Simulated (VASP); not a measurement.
Crystal: SnPd.

```xyz
8
Lattice="6.1300 0.0000 0.0000 0.0000 3.8700 0.0000 0.0000 0.0000 6.3200" Properties=species:S:1:pos:R:3 pbc="T T T"
Sn    5.0143    2.9025    3.7288
Sn    1.1157    0.9675    2.5912
Sn    4.1807    0.9675    0.5688
Sn    1.9493    2.9025    5.7512
Pd    6.0871    2.9025    1.1502
Pd    0.0429    0.9675    5.1698
Pd    3.1079    0.9675    4.3102
Pd    3.0221    2.9025    2.0098
```

```yaml
Program: VASP 6.6.1
Task: relaxation of cell and atoms
Functional: PBEsol
Potentials_or_basis: VASP PAW PBE potentials, release 64 (Sn_d, Pd)
Cutoff: 600 eV
k_mesh: 6 × 10 × 6
Occupations: methfessel-paxton, width 0.1 eV
Spin: no spin polarisation
```

At the start: pressure 1.5 GPa; volume 18.74 Å³/atom.

How do energy, volume and symmetry change on relaxing?

Over 16 steps the energy falls by 6.7 meV/atom and the volume is 18.98 Å³/atom (+1.3 %); space group Pnma (No. 62, to 0.05 Å).

The path:
| step | energy change (eV) | largest force (eV/Å) | pressure (GPa) | volume (Å³) |
| --- | --- | --- | --- | --- |
| 1 | 0.0000 | 0.2972 | 1.45 | 149.93 |
| 2 | -0.0179 | 0.2029 | -1.67 | 153.65 |
| 3 | -0.0212 | 0.2293 | -0.79 | 152.57 |
| 4 | -0.0386 | 0.1107 | -0.34 | 152.03 |
| 5 | -0.0438 | 0.1134 | 0.13 | 151.55 |
| 6 | -0.0483 | 0.0671 | -0.03 | 151.77 |
| 7 | -0.0511 | 0.0393 | -0.31 | 152.19 |
| 8 | -0.0508 | 0.0468 | 0.57 | 151.16 |
| 9 | -0.0521 | 0.0401 | 0.09 | 151.70 |
| 10 | -0.0529 | 0.0317 | -0.01 | 151.83 |
| 11 | -0.0530 | 0.0385 | -0.11 | 151.97 |
| 12 | -0.0531 | 0.0362 | -0.10 | 151.92 |
| 13 | -0.0533 | 0.0149 | 0.16 | 151.62 |
| 14 | -0.0534 | 0.0208 | 0.10 | 151.70 |
| 15 | -0.0534 | 0.0118 | -0.11 | 151.93 |
| 16 | -0.0535 | 0.0073 | 0.01 | 151.83 |

Final structure:
```
Sn Pd
1.0
     6.12506    0.00000    0.00000
     0.00000    3.93163    0.00000
     0.00000    0.00000    6.30484
Sn Pd
4 4
Direct
  0.81083 0.75000 0.59581
  0.18917 0.25000 0.40419
  0.68917 0.25000 0.09581
  0.31083 0.75000 0.90419
  0.98834 0.75000 0.18628
  0.01166 0.25000 0.81372
  0.51166 0.25000 0.68628
  0.48834 0.75000 0.31372
```

Caveat: the PAW data sets were made with another functional, which shifts forces and pressure a little.

Time and hardware: the PBEsol cell relaxation behind this (8 atoms in its input) needed 25 min on 4 MPI ranks of AMD EPYC 9R45 (Zen 5). The command was `mpirun -np 4 vasp_std > vasp.out`. The host was shared, so the time is rough.
